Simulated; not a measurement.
The system is CaF3.

```xyz
4
Lattice="-1.8994 1.8994 3.2227 1.8994 -1.8994 3.2227 1.8994 1.8994 -3.2227" Properties=species:S:1:pos:R:3 pbc="T T T"
Ca    0.0000    0.0000    0.0000
F     0.0000    0.0000    3.2227
F     1.8994    0.0000    1.6113
F     0.0000    1.8994    1.6113
```

The cell comes from a database or a generator and needn't be the stable form of this composition.

Base run:

| Item | Value |
| --- | --- |
| Program | unnamed code |
| Functional | LDA |
| Potentials or basis | all-electron LAPW, scalar-relativistic |
| Cutoff | 221 eV (chosen from the basis error) |
| Basis error allowed | 0.002 eV/atom |
| k mesh | 10 × 10 × 10 |
| Occupations | fermi-dirac, width 0.05 eV |
| Spin | no spin polarisation |

Its results: pressure -9.0 GPa.

The run is repeated on the same cell with these changes: functional from LDA to PBEsol. What comes out?

Pressure -3.6 GPa.

PBEsol binds less tightly than LDA, so the same cell stands under more pressure.

Caveats: an odd number of electrons without spin polarisation forces a metal; a magnetic or distorted state may lie lower.

Wall times with 4 atoms in the input: LDA band structure, 18 s; PBEsol band structure, 22 s. They ran on 2 threads of Arm Neoverse V2. This isn't a like-for-like benchmark. The hosts were shared, and the program was a development build.
